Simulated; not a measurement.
# CuO (P1): notebook

One crystal, CuO, is run at these levels: PBEsol+U, r2SCAN; tasks: band structure.

Program: an electronic-structure code. These are calculated values, not measurements. Logs are shortened: lines on timing, memory, paths and dates and some standing lists are left out, and cuts for length are marked.

## Step 1: Starting point

The typed cell holds 8 atoms: a = 2.900 Å, b = 5.544 Å, c = 5.643 Å, α = 113.11°, β = 101.64°, γ = 92.01°.

## Step 2: Band structure, PBEsol+U

The input, input.yaml:

```yaml
crystal:
  lattice:
    - [2.34185, -1.7113, 0.0]
    - [-1.49182, -1.7113, -5.05787]
    - [2.34185, 5.1339, 0.0]
  atoms:
    - { symbol: Cu, position: [0.32132716, 0.95657656, 0.29054178] }
    - { symbol: Cu, position: [0.67867284, 0.04342344, 0.70945822] }
    - { symbol: Cu, position: [0.3225567, 0.52186451, 0.68364633] }
    - { symbol: Cu, position: [0.6774433, 0.47813549, 0.31635367] }
    - { symbol: O, position: [0.41767164, 0.70732048, 0.00989985] }
    - { symbol: O, position: [0.41392836, 0.79267952, 0.65850015] }
    - { symbol: O, position: [0.22493959, 0.34816805, 0.07342398] }
    - { symbol: O, position: [0.94346041, 0.15183195, 0.25817602] }
hamiltonian:
  xc: pbesol
  pseudopotentials: { kind: paw }
  hubbard: { sites: [{ species: Cu, l: d, u_eff: 4.5 }] }
kpoints:
  mp_grid: { grid: [9, 5, 5] }
  band_path:
    path:
      - [[0.5, 0.0, 0.0], [0.0, 0.0, 0.0], [0.0, -0.5, 0.0]]
      - [[0.5, -0.5, 0.0], [0.0, 0.0, 0.0], [0.0, 0.5, -0.5]]
      - [[0.5, 0.5, -0.5], [0.0, 0.0, 0.0], [0.0, 0.0, -0.5]]
      - [[0.5, 0.0, -0.5], [0.0, 0.0, 0.0]]
    npoints: 10
scf:
  occupations: { method: fermi_dirac, width: 0.05 }
  n_extra_bands: 20
output:
  forces: true
  stress: true
  eigenvalues: true
  fatbands: true
```

Potentials or basis: built-in PAW.

Run with:

```sh
$ dft run input.yaml --threads 4 --pin off --max-ram 11264MiB --backend cpu --events-out ev --progress --plain --runs-dir out
```

Output:

```text
Warning: RAYON_NUM_THREADS=4 ignored (pool sized by the plan → 4); use --threads N
Cu: projections on atomic orbitals take those of the free atom [Ne] 3s2 3p6 3d10 4s1, of charge +0.00 (hamiltonian.pseudopotentials.projection_atoms); the dataset's partial waves leave at most 2.0e-6 of an orbital's norm unspanned inside its sphere
O: projections on atomic orbitals take those of the free atom [He] 2s2 2p4, of charge +0.00 (hamiltonian.pseudopotentials.projection_atoms); the dataset's partial waves leave at most 1.9e-8 of an orbital's norm unspanned inside its sphere
scf.n_extra_bands = 20 over 50 filled bands (N_el = 100.0): the run solves 70 bands
Engine: dft, aarch64-unknown-linux-gnu
Pseudopotentials: kind: paw
Pseudopotential: Cu, paw, valence charge 19, recommended cutoff 420 eV (normal), Cu.paw
Pseudopotential: O, paw, valence charge 6, recommended cutoff 420 eV (normal), O.paw
Functional definition: PBEsol
  exchange = pbesol_x
  correlation = pbesol_c
Crystal: 8 atoms, lattice volume = 81.080 Å³
Basis set: ecut = 420 eV, 1587 PW (Γ), exchange–correlation on 40×80×80 points (8 copies of the dense FFT grid, shifted against one another)
Bands: 70, of which v1, the nominal top of the filled ones, is band 50 counted from 1 (49 counted from 0)
Symmetry: 1 space group operations
Space group: P1 (ITA 1), of the structure as read, at distance tolerance 4.3e-5 Å
k-points: 113 of 225 (time reversal used)
Non-local potential: Cu, projectors of the file, l = 0: 3, l = 1: 2, l = 2: 3, l = 3: 1
Non-local potential: O, projectors of the file, l = 0: 2, l = 1: 2, l = 2: 1
PAW form: soft (Blöchl's): semilocal exchange-correlation on the pseudo side does not see the compensation charge
PAW frozen core: Cu, regenerated for the run's functional, and the local potential with it (the file was generated under x = pbe(κ = 0.804, μ = 0.2195149727645171), c = pbe(β = 0.06672455060314922))
PAW frozen core: O, regenerated for the run's functional, and the local potential with it (the file was generated under x = pbe(κ = 0.804, μ = 0.2195149727645171), c = pbe(β = 0.06672455060314922))
PAW one-centre angular grid: Cu, 590 points (default); XC on 64 Gauss nodes
PAW one-centre angular grid: O, 110 points (default); XC on 64 Gauss nodes
Initial density: superposition of atomic densities (chi_scale 0.1, normalization cell, long waves of neutral atoms under a Hubbard term (reshape's long-wave potential 0.33 eV rms, cloud 1.98 Å wide))
Initial wavefunctions: pseudopotential atomic-orbital guess
Functional: x = pbesol(κ = 0.804, μ = 0.12345679012345678), c = pbesol(β = 0.046)
SCF iter   1: F=—  HF=-28579.225142 eV  |F-HF|=—  |Δ(HF+E_count)|=         —  Δρ=1.19e-1  dr2=1.52e1  ethr=3.10e-3  ⟨swp⟩=5.7  Hψ=28419  notcnv=0  defer=151
preconditioner: auto → LDOS  [metal: Δε(μ)=0.003 eV  Ē_g=17.183 eV  σ=0.050 eV  W_gap=0.01  n_scr=34 (ndim 8)  ℏωp=34.0 eV  f_vac=0.012  D(μ)=3.97/eV (n_scr^D=38)  β→1.0]
SCF iter   2: F=—  HF=-28582.792969 eV  |F-HF|=—  |Δ(HF+E_count)|=    3.57e0  Δρ=3.10e-1  dr2=6.05e1  ethr=3.10e-3  ⟨swp⟩=3.1  Hψ=16052  notcnv=0  defer=1413  recentre
SCF iter   3: F=—  HF=-28578.816221 eV  |F-HF|=—  |Δ(HF+E_count)|=    3.98e0  Δρ=9.22e-2  dr2=8.30e0  ethr=3.10e-3  ⟨swp⟩=3.0  Hψ=16172  notcnv=0  defer=1368
SCF iter   4: F=—  HF=-28578.116311 eV  |F-HF|=—  |Δ(HF+E_count)|=   7.00e-1  Δρ=5.72e-2  dr2=3.02e0  ethr=3.10e-3  ⟨swp⟩=2.0  Hψ=9894  notcnv=0  defer=1412
SCF iter   5: F=—  HF=-28577.816594 eV  |F-HF|=—  |Δ(HF+E_count)|=   3.00e-1  Δρ=2.51e-2  dr2=3.08e-1  ethr=3.02e-3  ⟨swp⟩=2.0  Hψ=7242  notcnv=0  defer=1412
SCF iter   6: F=—  HF=-28577.829823 eV  |F-HF|=—  |Δ(HF+E_count)|=   1.32e-2  Δρ=1.97e-2  dr2=2.18e-1  ethr=3.08e-4  ⟨swp⟩=2.3  Hψ=12694  notcnv=0  defer=1403
SCF iter   7: F=—  HF=-28577.829644 eV  |F-HF|=—  |Δ(HF+E_count)|=   1.79e-4  Δρ=9.87e-3  dr2=3.69e-2  ethr=2.18e-4  ⟨swp⟩=2.0  Hψ=9769  notcnv=0  defer=1403
SCF iter   8: F=—  HF=-28577.831745 eV  |F-HF|=—  |Δ(HF+E_count)|=   2.10e-3  Δρ=6.08e-3  dr2=1.73e-2  ethr=3.69e-5  ⟨swp⟩=2.0  Hψ=8137  notcnv=0  defer=1403
SCF iter   9: F=—  HF=-28577.834336 eV  |F-HF|=—  |Δ(HF+E_count)|=   2.59e-3  Δρ=7.44e-3  dr2=3.28e-2  ethr=1.73e-5  ⟨swp⟩=2.0  Hψ=10119  notcnv=0  defer=1403  recentre
SCF iter  10: F=—  HF=-28577.831207 eV  |F-HF|=—  |Δ(HF+E_count)|=   3.13e-3  Δρ=2.41e-3  dr2=1.96e-3  ethr=1.73e-5  ⟨swp⟩=2.0  Hψ=10191  notcnv=0  defer=1398
SCF iter  11: F=—  HF=-28577.831430 eV  |F-HF|=—  |Δ(HF+E_count)|=   2.22e-4  Δρ=1.66e-3  dr2=9.75e-4  ethr=1.96e-6  ⟨swp⟩=2.1  Hψ=9501  notcnv=0  defer=1396
SCF iter  12: F=—  HF=-28577.831529 eV  |F-HF|=—  |Δ(HF+E_count)|=   9.91e-5  Δρ=1.36e-3  dr2=9.78e-4  ethr=9.75e-7  ⟨swp⟩=2.4  Hψ=10197  notcnv=0  defer=1396
SCF iter  13: F=—  HF=-28577.831428 eV  |F-HF|=—  |Δ(HF+E_count)|=   1.01e-4  Δρ=7.33e-4  dr2=2.16e-4  ethr=9.75e-7  ⟨swp⟩=2.0  Hψ=9749  notcnv=0  defer=1396
SCF iter  14: F=—  HF=-28577.831392 eV  |F-HF|=—  |Δ(HF+E_count)|=   3.62e-5  Δρ=4.09e-4  dr2=6.77e-5  ethr=2.16e-7  ⟨swp⟩=2.3  Hψ=9598  notcnv=0  defer=1396
SCF iter  15: F=—  HF=-28577.831405 eV  |F-HF|=—  |Δ(HF+E_count)|=   1.35e-5  Δρ=4.19e-4  dr2=8.69e-5  ethr=6.77e-8  ⟨swp⟩=2.0  Hψ=9174  notcnv=0  defer=1396
SCF iter  16: F=—  HF=-28577.831394 eV  |F-HF|=—  |Δ(HF+E_count)|=   1.15e-5  Δρ=2.11e-4  dr2=2.21e-5  ethr=6.77e-8  ⟨swp⟩=2.0  Hψ=9071  notcnv=0  defer=1396
SCF iter  17: F=—  HF=-28577.831393 eV  |F-HF|=—  |Δ(HF+E_count)|=   1.19e-6  Δρ=1.57e-4  dr2=1.14e-5  ethr=2.21e-8  ⟨swp⟩=2.5  Hψ=10515  notcnv=0  defer=1396
SCF iter  18: F=—  HF=-28577.831391 eV  |F-HF|=—  |Δ(HF+E_count)|=   1.15e-6  Δρ=6.78e-5  dr2=1.99e-6  ethr=1.14e-8  ⟨swp⟩=2.0  Hψ=8985  notcnv=0  defer=1396
SCF iter  19: F=—  HF=-28577.831391 eV  |F-HF|=—  |Δ(HF+E_count)|=   1.19e-7  Δρ=5.66e-5  dr2=1.78e-6  ethr=1.99e-9  ⟨swp⟩=2.0  Hψ=9113  notcnv=0  defer=1396
SCF iter  20: F=—  HF=-28577.831391 eV  |F-HF|=—  |Δ(HF+E_count)|=   2.20e-8  Δρ=4.90e-5  dr2=1.28e-6  ethr=1.78e-9  ⟨swp⟩=2.0  Hψ=8822  notcnv=0  defer=1396
SCF iter  21: F=—  HF=-28577.831391 eV  |F-HF|=—  |Δ(HF+E_count)|=   1.46e-7  Δρ=2.48e-5  dr2=2.50e-7  ethr=1.28e-9  ⟨swp⟩=2.6  Hψ=9396  notcnv=0  defer=1396
SCF iter  22: F=-28577.831391 eV  HF=-28577.831391 eV  |F-HF|=7.50e-8  |Δ(HF+E_count)|=   2.33e-8  Δρ=1.41e-5  dr2=9.04e-8  ethr=1.00e-10  ⟨swp⟩=7.7  Hψ=38596  notcnv=0
SCF 1 converged in 22 iterations: F = -28577.831391 eV  dr2 = 9.04e-8
NSCF: frozen V_eff on 74 k-points
SCF converged after 22 iterations
Free energy (F): -28577.831391 eV
Harris-Foulkes:  -28577.831391 eV  (|F-HF|=7.50e-8)
Internal energy: -28577.796905 eV  (E = F + TS)
E sigma→0 (E₀):  -28577.814148 eV
Entropy (-TS):   -0.034486 eV (-4.311 meV/atom)
Fermi energy:    11.463959 eV
--- Per-component energies (eV) ---
  E_band       = -1813.728867
  E_kinetic    = 1903.013187
  E_local      = -20438.210835  (includes V_loc(G=0)·N_el)
  E_nonlocal   = 1791.685342
  E_hartree    = 8897.762040
  E_xc         = -644.244972
  E_vxc        = -831.316032  (∫ρ·V_xc dr)
  E_hubbard    = 3.722220  (on-site DFT+U / exact-exchange correction)
  E_vhub       = -78.397937  (the Hubbard potential's part of the band-sum identity)
  E_paw        = -7124.485665  (= ΣΔE_a)
  E_vpaw       = -1956.030784  (= ΣTr[D̂ρ^β])
  E_aug_tail   = 0.010676  (compensation charges beyond the density's cutoff)
  E_ewald      = -12968.014858
  E_core_change = 0.965960  (= ΣΔE_core)
  E_smearing   = -0.034486  (= −TS)
  E_closure    = -0.000000  (closes the sum)
  Σ components = -28577.831391   (vs F -28577.831391, Δ=0.00e0)
--- Forces (eV/Å), atoms counted from 1 ---
  atom   1  Cu     3.69722813    -0.31604105     2.64495918
  atom   2  Cu     5.34010390    -5.51631440   -14.47143720
  atom   3  Cu     0.24702091     2.08078003     8.44695187
  atom   4  Cu     5.40212148     0.13651042    -3.29308196
  atom   5  O      2.02108883     1.93403481     1.08373819
  atom   6  O     -5.71532308     1.83138252     6.86869592
  atom   7  O     -7.04576208    -1.58435192     2.60517098
  atom   8  O     -3.94627058     1.43403720    -3.88503187
  max |Σ_I F_I| component: 2.08e-4 eV/Å
--- Stress (GPa, compression-positive) ---
       42.687893       2.197094      -3.120864
        2.197092      32.062428      18.692929
       -3.120869      18.692941      73.633070
  P = ⅓ Tr σ = 49.4611 GPa (494.611 kbar)
--- Band table (eV; the first three rows and the last of 113) ---
  k-point 0: bands = ["-100.6861", "-100.1758", "-99.9437", "-99.9096", "-58.4940", "-58.3135", "-58.0232", "-57.9863", "-57.9216", "-57.7979", "-57.7051", "-57.4702", "-57.4005", "-57.3905", "-57.2120", "-57.1969", "-8.9877", "-8.3300", "-6.8303", "-6.3888", "2.6177", "3.4916", "3.7867", "4.4821", "4.6034", "4.8404", "4.9967", "5.4104", "5.9280", "6.1652", "6.4291", "6.5499", "6.7145", "6.8850", "7.0372", "7.1744", "7.5458", "7.7244", "7.8974", "8.0588", "8.2175", "8.5796", "8.8787", "9.5215", "9.8621", "10.5334", "10.7485", "10.9575", "11.1593", "11.5406", "11.6648", "11.9547", "12.1744", "16.0770", "16.5166", "18.6979", "20.0938", "21.2895", "21.5363", "24.7660", "24.8748", "25.6242", "26.7939", "26.9426", "27.8558", "28.6353", "29.4967", "29.7728", "30.4289", "30.8946"]
  k-point 1: bands = ["-100.6860", "-100.1757", "-99.9435", "-99.9095", "-58.4940", "-58.3135", "-58.0232", "-57.9863", "-57.9216", "-57.7979", "-57.7051", "-57.4702", "-57.4005", "-57.3906", "-57.2120", "-57.1969", "-8.9430", "-8.3685", "-6.8533", "-6.3824", "2.6331", "3.4497", "3.8370", "4.3674", "4.5765", "4.9024", "5.0893", "5.5040", "5.9280", "6.1467", "6.4070", "6.5483", "6.7568", "6.8854", "7.0284", "7.2282", "7.5712", "7.7295", "7.8636", "8.0280", "8.1706", "8.6614", "8.8815", "9.3195", "9.7487", "10.5499", "10.6486", "10.9627", "11.1496", "11.4156", "11.6787", "12.0946", "12.4843", "15.9225", "16.4766", "18.5788", "20.2154", "21.0056", "22.2996", "24.2297", "24.6992", "25.7179", "26.4755", "27.4719", "27.9386", "28.7540", "28.9959", "29.8146", "30.3479", "30.7277"]
  k-point 2: bands = ["-100.6858", "-100.1754", "-99.9433", "-99.9093", "-58.4940", "-58.3135", "-58.0232", "-57.9863", "-57.9216", "-57.7979", "-57.7051", "-57.4702", "-57.4005", "-57.3907", "-57.2120", "-57.1969", "-8.8522", "-8.4493", "-6.8881", "-6.3741", "2.6561", "3.4336", "3.8624", "4.1382", "4.7093", "5.0149", "5.1162", "5.5794", "5.9550", "6.1702", "6.4106", "6.5722", "6.7744", "6.9470", "7.0622", "7.2563", "7.5906", "7.6708", "7.8148", "7.9487", "8.1429", "8.6633", "8.8832", "9.0841", "9.6679", "10.4733", "10.6077", "10.9544", "11.1230", "11.1938", "11.7311", "12.2532", "13.1620", "15.3266", "16.5142", "18.4272", "20.3687", "21.2448", "22.8391", "24.0031", "24.3891", "25.2185", "26.4736", "27.4275", "27.9386", "28.8295", "29.3238", "29.7698", "30.3892", "30.7830"]
  k-point 112: bands = ["-100.6857", "-100.1748", "-99.9427", "-99.9093", "-58.4932", "-58.3126", "-58.0288", "-57.9883", "-57.9352", "-57.8011", "-57.7041", "-57.4767", "-57.3997", "-57.3906", "-57.2193", "-57.2056", "-8.5396", "-7.8339", "-6.8334", "-6.1594", "2.6431", "3.5651", "3.8254", "3.9473", "4.1730", "4.5900", "5.0467", "5.7381", "5.8151", "6.0621", "6.1487", "6.6163", "6.8171", "6.9867", "7.2106", "7.6035", "7.7155", "7.9640", "8.0543", "8.1083", "8.3570", "8.5489", "8.8178", "9.2112", "9.5689", "9.8821", "10.2261", "10.4882", "10.8622", "11.2921", "11.7153", "12.0731", "14.2221", "15.8847", "16.8324", "17.9217", "19.6659", "19.8706", "21.3621", "22.4070", "22.7680", "24.0727", "24.8403", "26.5574", "26.7886", "27.7740", "27.9909", "28.9030", "29.7696", "30.2772"]
Occupation matrices written to <dir>
```

Wall time 49 s (4 threads of Arm Neoverse V2, shared host); peak memory 0.88 GiB.

Results:

| Quantity | Value |
| --- | --- |
| Free energy | -28577.8314 eV |
| Pressure | 49.5 GPa |
| Largest force | 16.382 eV/Å |
| Band gap on the k mesh | none (metal or under the smearing width) |

Forces in eV/Å, atoms in the order of the input:
```
Cu    3.697  -0.316   2.645
Cu    5.340  -5.516 -14.471
Cu    0.247   2.081   8.447
Cu    5.402   0.137  -3.293
O     2.021   1.934   1.084
O    -5.715   1.831   6.869
O    -7.046  -1.584   2.605
O    -3.946   1.434  -3.885
```

Levels at the corners of the path, in eV from the Fermi level:
```csv
point,band 48,band 49,band 50,band 51,band 52,band 53
X,-0.75,-0.67,-0.35,-0.03,0.78,3.12
Γ,-0.51,-0.30,0.08,0.20,0.49,0.71
Y,-0.50,-0.40,0.12,0.39,0.64,1.60
L,-0.82,-0.62,-0.16,0.46,0.85,2.88
Γ,-0.51,-0.30,0.08,0.20,0.49,0.71
Z,-0.80,-0.59,-0.39,-0.07,0.59,1.91
N,-1.07,-0.67,-0.35,0.07,0.56,3.27
Γ,-0.51,-0.30,0.08,0.20,0.49,0.71
M,-0.51,-0.36,-0.28,0.27,0.81,1.86
R,-1.04,-0.48,-0.41,-0.09,0.43,2.68
Γ,-0.51,-0.30,0.08,0.20,0.49,0.71
```

Eigenvalues of the final occupation matrices:
```csv
site,spin,trace,eigenvalues
site 1,1,4.75,0.88 0.93 0.97 0.98 0.99
site 2,1,4.80,0.87 0.96 0.98 0.99 1.00
site 3,1,4.75,0.81 0.97 0.98 0.99 0.99
site 4,1,4.78,0.86 0.96 0.97 0.99 0.99
```

Caveat: the pressure on the cell as given is tens of GPa; the pressure holds a Pulay correction of +0.7 GPa for the finite cutoff; the run has no spin polarisation; U without spin polarisation on a metal has little footing; the PAW data sets come from PBE, with cores solved anew for the run's functional, which leaves a small shift of forces and pressure; forces of over 1 eV/Å show positions far from the minimum, so gaps and moduli don't describe the material at rest.

[end of part 1 of 2]
